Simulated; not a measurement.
**Density of states of CuPd**

```cif
data_structure
_symmetry_space_group_name_H-M 'P 1'
_symmetry_Int_Tables_number 1
_cell_length_a 2.9880
_cell_length_b 2.9880
_cell_length_c 2.9880
_cell_angle_alpha 90.000
_cell_angle_beta 90.000
_cell_angle_gamma 90.000
_cell_volume 26.68
loop_
_atom_site_label
_atom_site_type_symbol
_atom_site_fract_x
_atom_site_fract_y
_atom_site_fract_z
_atom_site_occupancy
Cu1 Cu 0.00000 0.00000 0.00000 1
Pd1 Pd 0.50000 0.50000 0.50000 1
```

The runs use the primitive cell with vectors (2.988, 0.000, 0.000), (0.000, 2.988, 0.000), (0.000, 0.000, 2.988) Å, to which the k mesh refers.

The cell is COD entry 9008813, as deposited and not checked against the literature; nothing was relaxed.

Spin polarisation is left out, and whether a magnetic state lies lower isn't shown here.

The calculation used an electronic-structure code, DFT, PBE, all-electron LAPW, scalar-relativistic.

The runs use a Γ-centred 14×14×14 k mesh, Fermi–Dirac smearing of 0.03 eV, basis error target 1 meV/atom, no spin polarisation.

States per eV and cell, averaged over 0.4 eV, from -7.8 to 6.8 eV, with energies (bin centres) from the Fermi level; empty bins are left out. The partial columns, the largest 3 alone, are projections on Löwdin-orthogonalised atomic shells (those that the program's projection atoms carry: the occupied ones and, for some elements, an empty d or f shell; other empty shells have no column), summed over atoms of an element. Weights on diffuse s and p shells depend on that basis and aren't pure angular character.

```json
{"E (eV)": "-7.7", "total": "0.02", "Cu 3d": "0.00", "Pd 4d": "0.00", "Cu 4s": "0.02"}
{"E (eV)": "-7.3", "total": "0.10", "Cu 3d": "0.00", "Pd 4d": "0.00", "Cu 4s": "0.09"}
{"E (eV)": "-6.9", "total": "0.15", "Cu 3d": "0.00", "Pd 4d": "0.00", "Cu 4s": "0.14"}
{"E (eV)": "-6.5", "total": "0.20", "Cu 3d": "0.00", "Pd 4d": "0.01", "Cu 4s": "0.18"}
{"E (eV)": "-6.1", "total": "0.26", "Cu 3d": "0.01", "Pd 4d": "0.02", "Cu 4s": "0.22"}
{"E (eV)": "-5.7", "total": "0.33", "Cu 3d": "0.01", "Pd 4d": "0.04", "Cu 4s": "0.26"}
{"E (eV)": "-5.3", "total": "0.50", "Cu 3d": "0.04", "Pd 4d": "0.12", "Cu 4s": "0.32"}
{"E (eV)": "-4.9", "total": "1.57", "Cu 3d": "0.20", "Pd 4d": "0.79", "Cu 4s": "0.52"}
{"E (eV)": "-4.5", "total": "1.70", "Cu 3d": "0.22", "Pd 4d": "1.04", "Cu 4s": "0.38"}
{"E (eV)": "-4.1", "total": "2.69", "Cu 3d": "0.89", "Pd 4d": "1.62", "Cu 4s": "0.09"}
{"E (eV)": "-3.7", "total": "3.73", "Cu 3d": "1.24", "Pd 4d": "2.33", "Cu 4s": "0.05"}
{"E (eV)": "-3.3", "total": "4.58", "Cu 3d": "1.76", "Pd 4d": "2.75", "Cu 4s": "0.01"}
{"E (eV)": "-2.9", "total": "4.04", "Cu 3d": "1.94", "Pd 4d": "2.01", "Cu 4s": "0.03"}
{"E (eV)": "-2.5", "total": "5.72", "Cu 3d": "3.23", "Pd 4d": "2.17", "Cu 4s": "0.18"}
{"E (eV)": "-2.1", "total": "2.87", "Cu 3d": "1.81", "Pd 4d": "0.80", "Cu 4s": "0.15"}
{"E (eV)": "-1.7", "total": "2.68", "Cu 3d": "1.78", "Pd 4d": "0.77", "Cu 4s": "0.05"}
{"E (eV)": "-1.3", "total": "8.63", "Cu 3d": "5.66", "Pd 4d": "2.86", "Cu 4s": "0.04"}
{"E (eV)": "-0.9", "total": "5.75", "Cu 3d": "3.16", "Pd 4d": "2.43", "Cu 4s": "0.10"}
{"E (eV)": "-0.5", "total": "4.32", "Cu 3d": "1.54", "Pd 4d": "2.55", "Cu 4s": "0.18"}
{"E (eV)": "-0.1", "total": "2.84", "Cu 3d": "1.00", "Pd 4d": "1.61", "Cu 4s": "0.16"}
{"E (eV)": "0.3", "total": "0.50", "Cu 3d": "0.13", "Pd 4d": "0.16", "Cu 4s": "0.13"}
{"E (eV)": "0.7", "total": "0.38", "Cu 3d": "0.07", "Pd 4d": "0.10", "Cu 4s": "0.11"}
{"E (eV)": "1.1", "total": "0.38", "Cu 3d": "0.05", "Pd 4d": "0.09", "Cu 4s": "0.09"}
{"E (eV)": "1.5", "total": "0.64", "Cu 3d": "0.04", "Pd 4d": "0.13", "Cu 4s": "0.08"}
{"E (eV)": "1.9", "total": "0.63", "Cu 3d": "0.03", "Pd 4d": "0.10", "Cu 4s": "0.07"}
{"E (eV)": "2.3", "total": "0.59", "Cu 3d": "0.03", "Pd 4d": "0.07", "Cu 4s": "0.06"}
{"E (eV)": "2.7", "total": "0.55", "Cu 3d": "0.02", "Pd 4d": "0.06", "Cu 4s": "0.05"}
{"E (eV)": "3.1", "total": "0.52", "Cu 3d": "0.02", "Pd 4d": "0.04", "Cu 4s": "0.05"}
{"E (eV)": "3.5", "total": "0.49", "Cu 3d": "0.01", "Pd 4d": "0.03", "Cu 4s": "0.04"}
{"E (eV)": "3.9", "total": "0.45", "Cu 3d": "0.01", "Pd 4d": "0.03", "Cu 4s": "0.03"}
{"E (eV)": "4.3", "total": "0.41", "Cu 3d": "0.01", "Pd 4d": "0.02", "Cu 4s": "0.03"}
{"E (eV)": "4.7", "total": "0.39", "Cu 3d": "0.01", "Pd 4d": "0.01", "Cu 4s": "0.02"}
{"E (eV)": "5.1", "total": "0.34", "Cu 3d": "0.00", "Pd 4d": "0.01", "Cu 4s": "0.02"}
{"E (eV)": "5.5", "total": "0.30", "Cu 3d": "0.00", "Pd 4d": "0.01", "Cu 4s": "0.02"}
{"E (eV)": "5.9", "total": "0.26", "Cu 3d": "0.00", "Pd 4d": "0.01", "Cu 4s": "0.02"}
{"E (eV)": "6.3", "total": "0.18", "Cu 3d": "0.00", "Pd 4d": "0.00", "Cu 4s": "0.02"}
{"E (eV)": "6.7", "total": "0.26", "Cu 3d": "0.00", "Pd 4d": "0.01", "Cu 4s": "0.10"}
```

Task: Which of the resolved shells contributes most within 0.3 eV of the Fermi level?

Result: Pd 4d, with 55 % of all states there; Cu 3d follows with 35 %.

Task: Where is the centre of the filled Cu 3d states between -14 eV and the top of the filled states?

Result: -1.95 eV from the Fermi level.

The run behind this (2 atoms in its input) took 25 s of wall time on one thread (processor not recorded). The program was a development build.
